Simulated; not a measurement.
# Yb vacancy in YbCu4Pd

All numbers are calculated (PBE, no spin polarisation, no spin-orbit coupling; PAW set soft_2, 420 eV, k-mesh 3×3×3), not measured.

The relaxed host crystal (no gap at this level of theory):

```
Cu Pd Yb
1.0
     0.00000    3.54117    3.54117
     3.54117    0.00000    3.54117
     3.54117    3.54117    0.00000
Cu Pd Yb
4 1 1
Direct
  0.62425 0.12724 0.62425
  0.62425 0.62425 0.12724
  0.62425 0.62425 0.62425
  0.12724 0.62425 0.62425
  0.25000 0.25000 0.25000
  0.00000 0.00000 0.00000
```

Supercell of 24 atoms, rows of the matrix [[-1,1,1],[-1,1,-1],[-1,-1,1]] times the cell vectors; Yb vacancy at (0.000, 0.000, 0.000) in fractions of the cell above. Atoms are relaxed at the host's cell, from a start shaken by 0.05 Å near the defect. The cell loses 1 of its 4 Yb, so this is a heavily defective crystal.

Distances from the empty Yb site (Å), by shell of the perfect crystal:

```
shell  perfect crystal    relaxed, charge 0
12 Cu             2.94  2.88 (2.88 to 2.90)
 4 Pd             3.07                 3.09
```

```csv
charge,gap of the cell on the mesh (eV)
0,0.00
```

Formation energy of the neutral defect: 3.32 eV, taking atoms from and to the elements' standard states (no corrections for gases), so it belongs to those chemical potentials alone.

Caveats: 4f shell without a U, which puts 4f levels too near the Fermi level; small supercell, so energies and levels can be off by tenths of an eV; one random start near the defect, so other minima are possible.

Removing Yb leaves its cage largely intact: the 12 Cu neighbours move inward from 2.94 Å to 2.88–2.90 Å, while the 4 Pd atoms shift slightly outward, from 3.07 to 3.09 Å. The Cu contraction fits the size argument for Laves-type packing, in which a large electropositive atom holds open a cage of smaller ones. Pd probably responds differently because it loses one of its polar Yb–Pd contacts and is drawn towards the Yb atoms that remain, although its displacement is too small to carry much weight.

The formation energy of 3.32 eV suggests that Yb is firmly bound through electron transfer to the Cu–Pd framework and metallic bonding with it. As elemental Yb is the Yb-rich limit, the cost would fall under Yb-poor conditions. With no gap in either host or defective cell, mobile carriers screen the missing ion, and the vacancy should not be read as a donor or acceptor with distinct charge states. How it affects the valence or local moments of the remaining Yb stays open.

Wall time of the runs, where recorded: PBE single point (24 atoms), 15 s; PBE cell relaxation (6 atoms), 19 s; PBE relaxation (23 atoms), 3 min. They ran on 8 threads of Arm Neoverse V1. Launch command: `dft run input.yaml --threads 8 --pin off --max-ram 14336MiB --backend cpu --events-out ev --progress --plain --runs-dir out`. The times give a sense of scale, and aren't a controlled comparison. The machines were shared, and the program was a development build.
